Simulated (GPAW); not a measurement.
Runs of GPAW 26.7.0 on SnAu (Yuanjiangite). It takes space group P6_3/mmc (No. 194, hexagonal). The conventional cell has a = 4.314 Å, b = 4.314 Å, c = 5.512 Å, α = 90.00°, β = 90.00°, γ = 120.00°. Au (site symmetry -3m) is surrounded by 2 Au at 2.76 Å and 6 Sn at 2.85 Å. Sn (site symmetry -6m2) has 6 Au at 2.85 Å as nearest neighbours. 

```csv
task,level,potentials or basis,cell,k mesh,optimizer,fmax,max steps,convergence,band path,mesh quality,gap on the mesh (eV),pressure (GPa),relaxed volume (Å³/atom)
relaxation of cell and atoms,PBEsol+D3(BJ),"PAW data sets generated in the run's folder for this functional, pw",relaxed,5 × 5 × 3,BFGS,0.02 eV/Å,60,density=1e-05 forces=0.0001,-,coarse,none,-0.1,21.87
relaxation of cell and atoms,PBEsol+D4,"PAW data sets generated in the run's folder for this functional, pw",relaxed,5 × 5 × 3,BFGS,0.02 eV/Å,60,density=1e-05 forces=0.0001,-,coarse,none,-0.1,22.21
relaxation of cell and atoms,PBEsol,"PAW data sets generated in the run's folder for this functional, pw",relaxed,5 × 5 × 3,BFGS,0.02 eV/Å,60,density=1e-05 forces=0.0001,-,coarse,none,0.0,22.64
band structure,LDA,"PAW data sets generated in the run's folder for this functional, pw",as given,5 × 5 × 3,-,-,-,-,"GMKGALHA,LM,KH",coarse,-,-0.7,-
relaxation of cell and atoms,PBEsol+D3,"PAW data sets generated in the run's folder for this functional, pw",relaxed,5 × 5 × 3,BFGS,0.02 eV/Å,60,density=1e-05 forces=0.0001,-,coarse,none,0.0,21.98
relaxation of cell and atoms,r2SCAN+D4,"GPAW PAW data sets (gpaw-data 1.2.1), pw",relaxed,5 × 5 × 3,FIRE,0.05 eV/Å,100,-,-,coarse,none,-0.2,(a)
relaxation of cell and atoms,PBEsol+D3(BJ)+ATM,"PAW data sets generated in the run's folder for this functional, pw",relaxed,5 × 5 × 3,BFGS,0.02 eV/Å,60,density=1e-05 forces=0.0001,-,coarse,none,0.0,(b)
```

Alike in all rows: no spin polarisation; cutoff (eV) 600; smearing fermi-dirac 0.05 eV.

Fill in the values left out.

(a) 22.98; (b) 21.99.

Caveats: all runs use coarse meshes; with these Cu and Au data sets, volumes or pressures lay over 1.5 % or 2 GPa off other programs in two to four cells of ten; the real-space grid changes only in steps as the cell moves (some runs); pairwise dispersion overbinds metals, which lowers pressure and volume (some runs); the PAW data sets were made with another functional, which shifts forces and pressure a little (some runs).

A k mesh can miss the band edges, and the runs leave out spin-orbit coupling on Au, Sn.

A gap of «none» marks a metal or a gap under the smearing width.

Not every run made on this cell is shown here.

Cost: 7 timed runs behind this (inputs of 4 atoms) took 43 s to 17 min of wall time each (median 2.3 min), on one thread of various Arm Neoverse and Intel Xeon processors. For example: PBEsol+D4 cell relaxation, 43 s; PBEsol cell relaxation, 1.7 min; LDA band structure, 2 min; PBEsol+D3(BJ) cell relaxation, 2.3 min; PBEsol+D3 cell relaxation, 2.3 min; r2SCAN+D4 cell relaxation, 17 min. Each time covers all that its run computed. The hosts were shared with other jobs.
